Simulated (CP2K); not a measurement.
Runs of CP2K 2026.2 on Cu2O (Cuprite). It takes space group Pn-3m (No. 224, cubic). The conventional cell has a = 4.260 Å, b = 4.260 Å, c = 4.260 Å, α = 90.00°, β = 90.00°, γ = 90.00°. Around Cu (site symmetry -3m) lie 2 O at 1.84 Å. O (site symmetry -43m) is surrounded by 4 Cu at 1.84 Å. 

```tsv
task	level	potentials or basis	cell	k points reduced by the point group	NGRIDS	points a segment of the path (NPOINTS)	bands added on the path	EXTRAPOLATION	gap on the mesh (eV)	pressure (GPa)	relaxed volume (Å³/atom)
band structure	BLYP	GTH_POTENTIALS Cu GTH-BLYP-q11, O GTH-BLYP-q6; TZVP-MOLOPT-PBE-GTH basis	as given	yes	4	10	6	-	0.65	10.0	-
relaxation of cell and atoms	PBEsol+D4	POTENTIAL_UZH Cu GTH-PBE-q11, O GTH-PBE-q6; TZVP-MOLOPT-PBE-GTH basis	relaxed	-	4	-	-	USE_PREV_P	0.45	0.0	12.58
relaxation of cell and atoms	RPBE+D3(BJ)	POTENTIAL_UZH Cu GTH-PBE-q11, O GTH-PBE-q6; TZVP-MOLOPT-PBE-GTH basis	relaxed	-	5	-	-	USE_PREV_P	0.75	0.0	11.66
relaxation of cell and atoms	revPBE	POTENTIAL_UZH Cu GTH-PBE-q11, O GTH-PBE-q6; TZVP-MOLOPT-PBE-GTH basis	relaxed	-	4	-	-	USE_PREV_P	(a)	0.0	(c)
relaxation of cell and atoms	BLYP	GTH_POTENTIALS Cu GTH-BLYP-q11, O GTH-BLYP-q6; TZVP-MOLOPT-PBE-GTH basis	relaxed	-	4	-	-	USE_PREV_P	(b)	0.0	14.00
```

Alike in all rows: no spin polarisation; k mesh 6 × 6 × 6; smearing fermi-dirac 0.05 eV.

**Question.** Estimate the missing entries.

**Answer.** (a) 0.36; (b) 0.46; (c) 13.73.

Caveats: the potentials were made for another functional, which shifts forces and pressure; the basis of atomic orbitals isn't converged, which shifts pressures, moduli and gaps.

A k mesh can miss the band edges.

Runs at the PBE level aren't shown here.

Wall-clock times with 6 atoms in the input: BLYP band structure, 3.1 min; PBEsol+D4 cell relaxation, 13 min; BLYP cell relaxation, 15 min; RPBE+D3(BJ) cell relaxation, 15 min; revPBE cell relaxation, 16 min. They ran on one thread of Arm Neoverse V2. Launch command of the longest: `OMP_NUM_THREADS=1 cp2k.psmp -i cu2o_vcrelax.inp -o cu2o_vcrelax.out`. The times give a sense of scale, and aren't a controlled comparison. The hosts were shared, so the times are rough.
